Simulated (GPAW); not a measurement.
AlN: relaxation of cell and atoms with PBEsol+D4

Crystal: AlN.

```
Al N
1.0
     3.11300    0.00000    0.00000
    -1.55650    2.69594    0.00000
     0.00000    0.00000    4.98100
Al N
2 2
Direct
  0.66667 0.33333 0.50000
  0.33333 0.66667 0.00000
  0.66667 0.33333 0.88000
  0.33333 0.66667 0.38000
```

```
Program             : GPAW 26.7.0
Task                : relaxation of cell and atoms
Functional          : PBEsol
Dispersion          : D4
Potentials or basis : PAW data sets generated in the run's folder for this functional
Cutoff              : 800 eV
Basis               : pw
k mesh              : 7 × 7 × 4
Occupations         : fermi-dirac, width 0.05 eV
Spin                : no spin polarisation
Maxiter             : 150
Optimizer           : FIRE
Fmax                : 0.02 eV/Å
Max steps           : 40
```

The relaxed volume is 10.38 Å³/atom, the relaxed cell is a = 3.106 Å, b = 3.106 Å, c = 4.971 Å, α = 90.00°, β = 90.00°, γ = 120.00° and the space group after relaxing (to 0.05 Å) is P6_3mc (No. 186). The energy gained by relaxing is 0.4 meV/atom and the ionic steps are 11. The pressure after relaxing is -0.2 GPa and the largest force after relaxing is 0.016 eV/Å. The band gap on the k mesh is 4.19 eV, direct and the dispersion energy per atom is -0.175 eV.

Forces on the atoms (eV/Å):
```
Al   0.000  0.000 -0.016
Al   0.000  0.000 -0.016
N    0.000  0.000  0.016
N    0.000  0.000  0.016
```

The path:
```
step  energy change (eV)  largest force (eV/Å)  pressure (GPa)  volume (Å³)
   1              0.0000                0.1342           -1.50        41.80
   2             -0.0008                0.0953           -1.37        41.77
   3             -0.0017                0.0305           -1.09        41.71
   4             -0.0017                0.0379           -0.69        41.63
   5             -0.0017                0.0350           -0.67        41.62
   6             -0.0018                0.0295           -0.63        41.62
   7             -0.0018                0.0218           -0.58        41.61
   8             -0.0018                0.0124           -0.52        41.59
   9             -0.0018                0.0022           -0.44        41.58
  10             -0.0017                0.0079           -0.34        41.56
  11             -0.0017                0.0159           -0.24        41.54
```

Final structure:
```
Al N
1.0
     3.10615    0.00000    0.00000
    -1.55307    2.69000    0.00000
     0.00000    0.00000    4.97145
Al N
2 2
Cartesian
  1.5531 0.8967 2.4813
  0.0000 1.7933 -0.0044
  1.5531 0.8967 4.3793
  0.0000 1.7933 1.8936
```

Levels at points of the mesh, in eV from the valence-band top:
```
           k point  band 5  band 6  band 7  band 8  band 9  band 10  band 11  band 12
(0.00, 0.00, 0.00)   -0.88   -0.22   -0.22    0.00    4.19     6.61    10.56    11.06
(0.00, 0.00, 0.50)   -0.56   -0.56   -0.56   -0.56    6.44     6.44    10.26    10.26
```

Wall time 5.5 min on 1 thread of Arm Neoverse V1, on a shared host, peak memory 0.35 GiB.

Caveat: the real-space grid changes only in steps as the cell moves. Expect the measured gap to be larger: semilocal functionals such as PBEsol lack the derivative discontinuity.
